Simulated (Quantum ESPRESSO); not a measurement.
# TiAu (P-6m2) in Quantum ESPRESSO: a series of runs, part 2 of 2

Quantum ESPRESSO 7.5.

### 3 Phonons, LDA, target pressure 10 GPa, at which the enthalpy is minimised

pw.in reads:

```
&CONTROL
  calculation = 'scf'
  prefix = 'pwscf'
  outdir = './tmp'
  pseudo_dir = './pseudo'
  tprnfor = .true.
  tstress = .true.
  disk_io = 'low'
/
&SYSTEM
  ibrav = 0
  celldm(1) = 8
  nat = 2
  ntyp = 2
  ecutwfc = 45
  ecutrho = 360
  nbnd = 18
  occupations = 'smearing'
  smearing = 'mv'
  degauss = 0.01469973
/
&ELECTRONS
  conv_thr = 4d-10
  electron_maxstep = 120
  mixing_beta = 0.5
/
ATOMIC_SPECIES
Au   196.9666 au_lda_v1.uspp.F.UPF
Ti    47.8670 ti_lda_v1.4.uspp.F.UPF
CELL_PARAMETERS alat
  0.7054526975717   0.0000000000000   0.0000000000000
 -0.3527263487859   0.6109399572609   0.0000000000000
  0.0000000000000   0.0000000000000   1.0757308483270
ATOMIC_POSITIONS crystal
Au     0.3333333333    0.6666666667    0.5000000000
Ti     0.0000000000    0.0000000000    0.0000000000
K_POINTS automatic
8 8 5 0 0 0
```

relax.in reads:

```
&CONTROL
  calculation = 'vc-relax'
  prefix = 'pwscf'
  outdir = './tmp'
  pseudo_dir = './pseudo'
  tprnfor = .true.
  tstress = .true.
  disk_io = 'low'
  nstep = 40
  forc_conv_thr = 0.0001
  etot_conv_thr = 1d-06
/
&SYSTEM
  ibrav = 0
  celldm(1) = 8
  nat = 2
  ntyp = 2
  ecutwfc = 45
  ecutrho = 360
  nbnd = 18
  occupations = 'smearing'
  smearing = 'mv'
  degauss = 0.01469973
/
&ELECTRONS
  conv_thr = 4d-10
  electron_maxstep = 120
  mixing_beta = 0.5
/
&IONS
  ion_dynamics = 'bfgs'
/
&CELL
  cell_dynamics = 'bfgs'
  press = 100
  press_conv_thr = 0.2
/
ATOMIC_SPECIES
Au   196.9666 au_lda_v1.uspp.F.UPF
Ti    47.8670 ti_lda_v1.4.uspp.F.UPF
CELL_PARAMETERS alat
  0.7054526975691  -0.0000000000000   0.0000000000000
 -0.3527263487846   0.6109399572631   0.0000000000000
  0.0000000000000   0.0000000000000   1.0757308483270
ATOMIC_POSITIONS crystal
Au     0.3333333333    0.6666666667    0.5000000000
Ti     0.0000000000    0.0000000000    0.0000000000
K_POINTS automatic
8 8 5 0 0 0
```

scf2.in reads:

```
&CONTROL
  calculation = 'scf'
  prefix = 'pwscf'
  outdir = './tmp'
  pseudo_dir = './pseudo'
  tprnfor = .true.
  tstress = .true.
  disk_io = 'low'
/
&SYSTEM
  ibrav = 0
  celldm(1) = 8
  nat = 2
  ntyp = 2
  ecutwfc = 45
  ecutrho = 360
  nbnd = 18
  occupations = 'smearing'
  smearing = 'mv'
  degauss = 0.01469973
/
&ELECTRONS
  conv_thr = 1d-13
  electron_maxstep = 120
  mixing_beta = 0.5
  startingpot = 'file'
  startingwfc = 'file'
/
ATOMIC_SPECIES
Au   196.9666 au_lda_v1.uspp.F.UPF
Ti    47.8670 ti_lda_v1.4.uspp.F.UPF
CELL_PARAMETERS alat
  0.6605974863315  -0.0000000000000   0.0000000000000
 -0.3302987431657   0.5720942048392   0.0000000000000
  0.0000000000000   0.0000000000000   1.0591134241328
ATOMIC_POSITIONS crystal
Au     0.3333333333    0.6666666667    0.5000000000
Ti     0.0000000000    0.0000000000    0.0000000000
K_POINTS automatic
8 8 5 0 0 0
```

ph.in reads:

```
phonons of TiAu
&INPUTPH
  prefix = 'pwscf'
  outdir = './tmp'
  tr2_ph = 1d-18
  fildyn = 'dyn'
  niter_ph = 90
  alpha_mix(1) = 0.4
/
0.0000000000 0.0000000000 0.0000000000
```

dynmat.in reads:

```
&INPUT
  fildyn = 'dyn'
  asr = 'crystal'
  filout = 'dynmat.disp'
  fileig = 'dynmat.eig'
/
```

Potentials or basis: GBRV 1.5 LDA.

Launch:

```sh
OMP_NUM_THREADS=1 pw.x -in pw.in > pw.out
OMP_NUM_THREADS=1 pw.x -in relax.in > relax.out
OMP_NUM_THREADS=1 pw.x -in scf2.in > scf2.out
OMP_NUM_THREADS=1 ph.x -in ph.in > ph.out
OMP_NUM_THREADS=1 dynmat.x -in dynmat.in > dynmat.out
```

pw.out:

```text
This program is part of the open-source Quantum ESPRESSO suite
     for quantum simulation of materials; please cite
[... 9 lines left out ...]
     --------------------
     sticks:   dense  smooth     PW     G-vecs:    dense   smooth      PW
     Sum         793     385    121                27315     9637    1701

     Using Slab Decomposition

     bravais-lattice index     =            0
     lattice parameter (alat)  =       8.0000  a.u.
     unit-cell volume          =     237.3778 (a.u.)^3
     number of atoms/cell      =            2
     number of atomic types    =            2
     number of electrons       =        23.00
     number of Kohn-Sham states=           18
     kinetic-energy cutoff     =      45.0000  Ry
     charge density cutoff     =     360.0000  Ry
     scf convergence threshold =      4.0E-10
     mixing beta               =       0.5000
     number of iterations used =            8  plain     mixing
     Exchange-correlation=  SLA  PZ   NOGX NOGC
[... 259 lines left out ...]
   -42.4893 -19.1378 -18.7763 -18.7763   5.3539   7.9024   9.2830   9.2830
    10.2222  10.2222  13.0089  14.1021  14.7365  14.7365  16.1280  16.1280
    20.3631  27.9833
[... 171 lines left out ...]
   -42.4215 -19.1075 -19.0733 -18.9988   8.3821   8.6653   9.0520   9.1917
     9.7122  13.1805  13.3931  13.8650  14.4217  15.8644  17.5173  18.4328
    19.8805  21.0968

     the Fermi energy is    13.9544 ev

!    total energy              =    -234.17785772 Ry
     estimated scf accuracy    <          3.8E-11 Ry
     smearing contrib. (-TS)   =      -0.00100986 Ry
     internal energy E=F+TS    =    -234.17684786 Ry

     The total energy is F=E-TS. E is the sum of the following terms:
     one-electron contribution =     -32.03019227 Ry
     hartree contribution      =      33.19215940 Ry
     xc contribution           =     -79.86613379 Ry
     ewald contribution        =    -155.47268120 Ry

     convergence has been achieved in  17 iterations

     negative rho (up, down):  4.361E-04 0.000E+00

     Forces acting on atoms (cartesian axes, Ry/au):

     atom    1 type  1   force =     0.00000000    0.00000000    0.00000000
     atom    2 type  2   force =     0.00000000    0.00000000    0.00000000

     Total force =     0.000000     Total SCF correction =     0.000000

     Computing stress (Cartesian axis) and pressure

     negative rho (up, down):  4.361E-04 0.000E+00
          total   stress  (Ry/bohr**3)                   (kbar)     P=     -115.92
  -0.00075398  -0.00000000   0.00000000         -110.91       -0.00        0.00
  -0.00000000  -0.00075398   0.00000000           -0.00     -110.91        0.00
   0.00000000   0.00000000  -0.00085614            0.00        0.00     -125.94

=------------------------------------------------------------------------------=
   JOB DONE.
=------------------------------------------------------------------------------=
```

scf2.out:

```text
This program is part of the open-source Quantum ESPRESSO suite
     for quantum simulation of materials; please cite
[... 9 lines left out ...]
     --------------------
     sticks:   dense  smooth     PW     G-vecs:    dense   smooth      PW
     Sum         685     349    109                23583     8317    1461
[... 359 lines left out ...]
   0.00067759  -0.00000000   0.00000000           99.68       -0.00        0.00
  -0.00000000   0.00067759  -0.00000000           -0.00       99.68       -0.00
   0.00000000   0.00000000   0.00067867            0.00        0.00       99.84

=------------------------------------------------------------------------------=
   JOB DONE.
=------------------------------------------------------------------------------=
```

What came out:

- Free energy: -3186.2216 eV
- Relaxed volume: 15.18 Å³/atom
- Relaxed cell: a = 2.797 Å, b = 2.797 Å, c = 4.484 Å, α = 90.00°, β = 90.00°, γ = 120.00°
- Space group after relaxing (to 0.05 Å): P-6m2 (No. 187)
- Pressure after relaxing: 10.0 GPa
- Band gap on the k mesh: none (metal or under the smearing width)
- Highest phonon frequency at Γ: 259 cm⁻¹

The path:
| step | energy change (eV) | largest force (eV/Å) | pressure (GPa) | volume (Å³) |
| --- | --- | --- | --- | --- |
| 1 | 0.0000 | 0.0000 | -11.59 | 35.18 |
| 2 | -0.1031 | 0.0000 | 4.46 | 31.44 |
| 3 | -0.0505 | 0.0000 | 11.73 | 30.30 |
| 4 | -0.0636 | 0.0000 | 10.60 | 30.42 |
| 5 | -0.0710 | 0.0000 | 10.06 | 30.44 |
| 6 | -0.0715 | 0.0000 | 9.96 | 30.38 |
| 7 | -0.0709 | 0.0000 | 10.00 | 30.37 |
| 8 | -0.0709 | 0.0000 | 10.00 | 30.37 |

Final structure:
```
Au Ti
1.0
     2.79659    0.00000    0.00000
    -1.39829    2.42191    0.00000
     0.00000    0.00000    4.48367
Au Ti
1 1
Direct
  0.33333 0.66667 0.50000
  0.00000 0.00000 0.00000
```

Phonon frequencies in cm⁻¹ (negative: imaginary):
| q point | frequencies |
| --- | --- |
| (0.000, 0.000, 0.000) | -7 -7 -6 127 127 259 |

Optical modes at Γ, degenerate ones joined:
```tsv
cm⁻¹	components	symmetry	active in
128	2	E'	IR and Raman
259	1	A''2	IR
```

Caveat: the mesh is thin for the phonons of a metal; the cell is more than 3 GPa from zero pressure, which shifts response properties. Spin-orbit coupling is left out, which matters for the levels of Au.

### 4 Phonons, LDA, target pressure 15 GPa, at which the enthalpy is minimised

pw.in is that of step 3.

relax.in, as its differences from that of step 3:

```diff
@@ -34,3 +34,3 @@
   cell_dynamics = 'bfgs'
-  press = 100
+  press = 150
   press_conv_thr = 0.2
```

scf2.in, as its differences from that of step 3:

```diff
@@ -32,5 +32,5 @@
 CELL_PARAMETERS alat
-  0.6605974863315  -0.0000000000000   0.0000000000000
- -0.3302987431657   0.5720942048392   0.0000000000000
-  0.0000000000000   0.0000000000000   1.0591134241328
+  0.6545705757471  -0.0000000000068   0.0000000000000
+ -0.3272852878676   0.5668747471702   0.0000000000000
+  0.0000000000000   0.0000000000000   1.0545385167575
 ATOMIC_POSITIONS crystal
```

ph.in is that of step 3.

dynmat.in is that of step 3.

Potentials or basis: GBRV 1.5 LDA.

Launch:

```sh
OMP_NUM_THREADS=1 pw.x -in pw.in > pw.out
OMP_NUM_THREADS=1 pw.x -in relax.in > relax.out
OMP_NUM_THREADS=1 pw.x -in scf2.in > scf2.out
OMP_NUM_THREADS=1 ph.x -in ph.in > ph.out
OMP_NUM_THREADS=1 dynmat.x -in dynmat.in > dynmat.out
```

pw.out:

```text
This program is part of the open-source Quantum ESPRESSO suite
     for quantum simulation of materials; please cite
[... 9 lines left out ...]
     --------------------
     sticks:   dense  smooth     PW     G-vecs:    dense   smooth      PW
     Sum         793     385    121                27315     9637    1701

     Using Slab Decomposition

     bravais-lattice index     =            0
     lattice parameter (alat)  =       8.0000  a.u.
     unit-cell volume          =     237.3778 (a.u.)^3
     number of atoms/cell      =            2
     number of atomic types    =            2
     number of electrons       =        23.00
     number of Kohn-Sham states=           18
     kinetic-energy cutoff     =      45.0000  Ry
     charge density cutoff     =     360.0000  Ry
     scf convergence threshold =      4.0E-10
     mixing beta               =       0.5000
     number of iterations used =            8  plain     mixing
     Exchange-correlation=  SLA  PZ   NOGX NOGC
                           (   1   1   0   0   0   0   0)

     celldm(1)=   8.000000  celldm(2)=   0.000000  celldm(3)=   0.000000
     celldm(4)=   0.000000  celldm(5)=   0.000000  celldm(6)=   0.000000

     crystal axes: (cart. coord. in units of alat)
               a(1) = (   0.705453   0.000000   0.000000 )
               a(2) = (  -0.352726   0.610940   0.000000 )
               a(3) = (   0.000000   0.000000   1.075731 )

     reciprocal axes: (cart. coord. in units 2 pi/alat)
               b(1) = (  1.417529  0.818411 -0.000000 )
               b(2) = (  0.000000  1.636822  0.000000 )
               b(3) = (  0.000000 -0.000000  0.929601 )

     PseudoPot. # 1 for Au read from file:
     au_lda_v1.uspp.F.UPF
     Pseudo is Ultrasoft + core correction, Zval = 11.0
     Generated by new atomic code, or converted to UPF format
     Using radial grid of  985 points,  7 beta functions with:
                l(1) =   0
                l(2) =   0
                l(3) =   1
                l(4) =   1
                l(5) =   2
                l(6) =   2
                l(7) =   3
     Q(r) pseudized with  6 coefficients,  rinner =    1.900   1.900   1.900
                                                       1.900   1.900   1.900
                                                       1.900

     PseudoPot. # 2 for Ti read from file:
     ti_lda_v1.4.uspp.F.UPF
     Pseudo is Ultrasoft + core correction, Zval = 12.0
     Generated by new atomic code, or converted to UPF format
     Using radial grid of  851 points,  6 beta functions with:
                l(1) =   0
                l(2) =   0
                l(3) =   1
                l(4) =   1
                l(5) =   2
                l(6) =   2
     Q(r) pseudized with  6 coefficients,  rinner =    1.000   1.000   1.000
                                                       1.000   1.000

     atomic species   valence    mass     pseudopotential
     Au               11.00   196.96660     Au( 1.00)
     Ti               12.00    47.86700     Ti( 1.00)

     12 Sym. Ops. (no inversion) found

   Cartesian axes

     site n.     atom                  positions (alat units)
         1        Au     tau(   1) = (  -0.0000000   0.4072933   0.5378654  )
         2        Ti     tau(   2) = (   0.0000000   0.0000000   0.0000000  )

     number of k points=    30  Marzari-Vanderbilt smearing, width (Ry)=  0.0147
                       cart. coord. in units 2pi/alat
        k(    1) = (   0.0000000   0.0000000   0.0000000), wk =   0.0062500
        k(    2) = (   0.0000000   0.0000000   0.1859201), wk =   0.0125000
        k(    3) = (   0.0000000   0.0000000   0.3718402), wk =   0.0125000
        k(    4) = (   0.0000000   0.2046028   0.0000000), wk =   0.0375000
        k(    5) = (   0.0000000   0.2046028   0.1859201), wk =   0.0750000
        k(    6) = (   0.0000000   0.2046028   0.3718402), wk =   0.0750000
[... 22 lines left out ...]
        k(   29) = (   0.3543824   0.8184110   0.1859201), wk =   0.0750000
        k(   30) = (   0.3543824   0.8184110   0.3718402), wk =   0.0750000

     Dense  grid:    27315 G-vectors     FFT dimensions: (  36,  36,  54)

     Smooth grid:     9637 G-vectors     FFT dimensions: (  25,  25,  40)

     Check: negative core charge=   -0.000007

     Initial potential from superposition of free atoms

     starting charge      21.9999, renormalised to      23.0000

     negative rho (up, down):  6.372E-04 0.000E+00
     Starting wfcs are   19 randomized atomic wfcs

     Self-consistent Calculation

     iteration #  1     ecut=    45.00 Ry     beta= 0.50
     Davidson diagonalization with overlap
     ethr =  1.00E-02,  avg # of iterations =  4.7

     negative rho (up, down):  2.916E-05 0.000E+00

     total energy              =    -223.61056028 Ry
     estimated scf accuracy    <      16.39057036 Ry

     iteration #  2     ecut=    45.00 Ry     beta= 0.50
     Davidson diagonalization with overlap
     ethr =  1.00E-02,  avg # of iterations =  7.7
[... 132 lines left out ...]
     iteration # 17     ecut=    45.00 Ry     beta= 0.50
     Davidson diagonalization with overlap
     ethr =  3.12E-12,  avg # of iterations =  2.0

     negative rho (up, down):  4.361E-04 0.000E+00

     End of self-consistent calculation

          k = 0.0000 0.0000 0.0000 (  1183 PWs)   bands (ev):

   -42.4893 -19.1378 -18.7763 -18.7763   5.3539   7.9024   9.2830   9.2830
    10.2222  10.2222  13.0089  14.1021  14.7365  14.7365  16.1280  16.1280
    20.3631  27.9833

          k = 0.0000 0.0000 0.1859 (  1194 PWs)   bands (ev):

   -42.4891 -19.1417 -18.7764 -18.7764   5.6137   8.0509   9.2612   9.2612
    10.2126  10.2126  11.9184  13.9624  14.8124  14.8124  16.1380  16.1380
    22.0016  27.6585
[... 163 lines left out ...]
          k = 0.3544 0.8184 0.3718 (  1227 PWs)   bands (ev):

   -42.4215 -19.1075 -19.0733 -18.9988   8.3821   8.6653   9.0520   9.1917
     9.7122  13.1805  13.3931  13.8650  14.4217  15.8644  17.5173  18.4328
    19.8805  21.0968

     the Fermi energy is    13.9544 ev

!    total energy              =    -234.17785772 Ry
     estimated scf accuracy    <          3.8E-11 Ry
     smearing contrib. (-TS)   =      -0.00100986 Ry
     internal energy E=F+TS    =    -234.17684786 Ry

     The total energy is F=E-TS. E is the sum of the following terms:
     one-electron contribution =     -32.03019227 Ry
     hartree contribution      =      33.19215940 Ry
     xc contribution           =     -79.86613379 Ry
     ewald contribution        =    -155.47268120 Ry

     convergence has been achieved in  17 iterations

     negative rho (up, down):  4.361E-04 0.000E+00

     Forces acting on atoms (cartesian axes, Ry/au):

     atom    1 type  1   force =     0.00000000    0.00000000    0.00000000
     atom    2 type  2   force =     0.00000000    0.00000000    0.00000000

     Total force =     0.000000     Total SCF correction =     0.000000

     Computing stress (Cartesian axis) and pressure

     negative rho (up, down):  4.361E-04 0.000E+00
          total   stress  (Ry/bohr**3)                   (kbar)     P=     -115.92
  -0.00075398  -0.00000000   0.00000000         -110.91       -0.00        0.00
  -0.00000000  -0.00075398   0.00000000           -0.00     -110.91        0.00
   0.00000000   0.00000000  -0.00085614            0.00        0.00     -125.94

=------------------------------------------------------------------------------=
   JOB DONE.
=------------------------------------------------------------------------------=
```

relax.out:

```text
This program is part of the open-source Quantum ESPRESSO suite
     for quantum simulation of materials; please cite
[... 9 lines left out ...]
     --------------------
     sticks:   dense  smooth     PW     G-vecs:    dense   smooth      PW
     Sum         793     385    121                27315     9637    1701
[... 513 lines left out ...]
   0.00101702   0.00000000  -0.00000000          149.61        0.00       -0.00
   0.00000000   0.00101702   0.00000000            0.00      149.61        0.00
  -0.00000000   0.00000000   0.00101856           -0.00        0.00      149.84

=------------------------------------------------------------------------------=
   JOB DONE.
=------------------------------------------------------------------------------=
```

Results:

| Quantity | Value |
| --- | --- |
| Free energy | -3186.1685 eV |
| Relaxed volume | 14.84 Å³/atom |
| Relaxed cell | a = 2.771 Å, b = 2.771 Å, c = 4.464 Å, α = 90.00°, β = 90.00°, γ = 120.00° |
| Space group after relaxing (to 0.05 Å) | P-6m2 (No. 187) |
| Pressure after relaxing | 15.0 GPa |
| Band gap on the k mesh | none (metal or under the smearing width) |
| Highest phonon frequency at Γ | 273 cm⁻¹ |

Step by step:
```tsv
step	energy change (eV)	largest force (eV/Å)	pressure (GPa)	volume (Å³)
1	0.0000	0.0000	-11.59	35.18
2	-0.0668	0.0000	9.72	30.62
3	0.0082	0.0000	16.88	29.62
4	-0.0051	0.0000	16.06	29.68
5	-0.0115	0.0000	15.72	29.66
6	-0.0132	0.0000	15.26	29.64
7	-0.0183	0.0000	14.98	29.69
8	-0.0179	0.0000	15.00	29.69
```

Final structure:
```
Au Ti
1.0
     2.77107    0.00000    0.00000
    -1.38554    2.39982    0.00000
     0.00000    0.00000    4.46430
Au Ti
1 1
Direct
  0.33333 0.66667 0.50000
  0.00000 0.00000 0.00000
```

Phonon frequencies in cm⁻¹ (negative: imaginary):
| q point | frequencies |
| --- | --- |
| (0.000, 0.000, 0.000) | -6 -6 -6 131 131 273 |

Optical modes at Γ, degenerate ones joined:
```csv
cm⁻¹,components,symmetry,active in
131,2,E',IR and Raman
273,1,A''2,IR
```

Caveat: the mesh is thin for the phonons of a metal; the volume moved by over 15 % at a fixed basis, so the end points are rough; the cell is more than 3 GPa from zero pressure, which shifts response properties. The run has no spin-orbit coupling, so splittings on Au are missing.

### 5 Summary

```csv
cell,gap on the mesh (eV),pressure (GPa)
relaxed to 5 GPa,none,5.0
relaxed to 10 GPa,none,10.0
relaxed to 15 GPa,none,15.0
```

Alike in all rows: task phonons; level LDA; potentials or basis GBRV 1.5 LDA; no spin polarisation; k mesh 8 × 8 × 5; cutoff (eV) 612; smearing cold 0.2 eV.

Caveats: the mesh is thin for the phonons of a metal; the cell is more than 3 GPa from zero pressure, which shifts response properties; the volume moved by over 15 % at a fixed basis, so the end points are rough (some runs).

Total energies depend on the potentials used, so only differences within one code and one set of settings carry meaning.
